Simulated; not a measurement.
## Calculated ⁴⁷Ti NMR of the central transition for NaTi2P3O12

Cell: an entry of the Crystallography Open Database (COD), ions relaxed with PBE at fixed cell.

```cif
data_NaTi2P3O12
_symmetry_space_group_name_H-M 'R-3c:H'
_symmetry_Int_Tables_number 167
_cell_length_a 8.4854
_cell_length_b 8.4854
_cell_length_c 21.7994
_cell_angle_alpha 90.000
_cell_angle_beta 90.000
_cell_angle_gamma 120.000
loop_
_atom_site_label
_atom_site_type_symbol
_atom_site_symmetry_multiplicity
_atom_site_Wyckoff_symbol
_atom_site_fract_x
_atom_site_fract_y
_atom_site_fract_z
Na Na 6 b 0.0000 0.0000 0.5000
Ti Ti 12 c 0.0000 0.0000 0.6436
P P 18 e 0.9544 0.3333 0.0833
O13 O 36 f 0.8565 0.4957 0.9191
O25 O 36 f 0.8445 0.3160 0.0250
```

One atom of each set is listed; the run and its k-mesh use a cell of 36 atoms with edges of 8.76, 8.76, 8.76 Å.

Level of theory: DFT, PBE, plane waves and PAW, scalar-relativistic, 420 eV cutoff, Γ-centred 4×4×4 k-points, Fermi–Dirac smearing 0.02 eV.

⁴⁷Ti has I = 5/2 and Q = 302.0 mb (Pyykkö 2018); at 9.4 T its Larmor frequency is ν₀ = 22.6 MHz. Only the quadrupole interaction is simulated: positions count from each site's isotropic chemical shift, and shift anisotropy, dipolar and J coupling are left out.

Q: Simulate the second-order pattern (static powder, Gaussian broadening 0.7 kHz) of site Ti (6 O at 1.90–1.97 Å).

A: The calculation gives C_Q = -3.24 MHz and η = 0.00, so ν_Q = 0.486 MHz and the centre of gravity lies at -124 ppm (-2.79 kHz).

```tsv
offset (kHz)	height
-10.21	1
-9.68	31
-9.15	100
-8.62	80
-8.10	57
-7.57	47
-7.04	41
-6.52	38
-5.99	35
-5.46	33
-4.93	32
-4.41	31
-3.88	30
-3.35	29
-2.83	28
-2.30	28
-1.77	28
-1.25	28
-0.72	28
-0.19	26
0.34	23
0.86	22
1.39	24
1.92	25
2.44	27
2.97	29
3.50	33
4.03	40
4.55	57
5.08	71
5.61	22
6.13	1
```

An axis of threefold or higher order runs through Ti, so V_zz lies along it and η is zero.

At this cell the PBE pressure is 5 GPa, so with PBE the cell would grow if it were relaxed.

The run behind this (36 atoms in its input) needed 5.6 min (wall time) on one thread of Intel Xeon Platinum 8375C (Ice Lake). The command was `dft run input.yaml --threads 1 --pin off --max-ram 3072MiB --backend cpu --events-out ev --progress --plain --runs-dir out`. The host was shared, and the program was a development build.
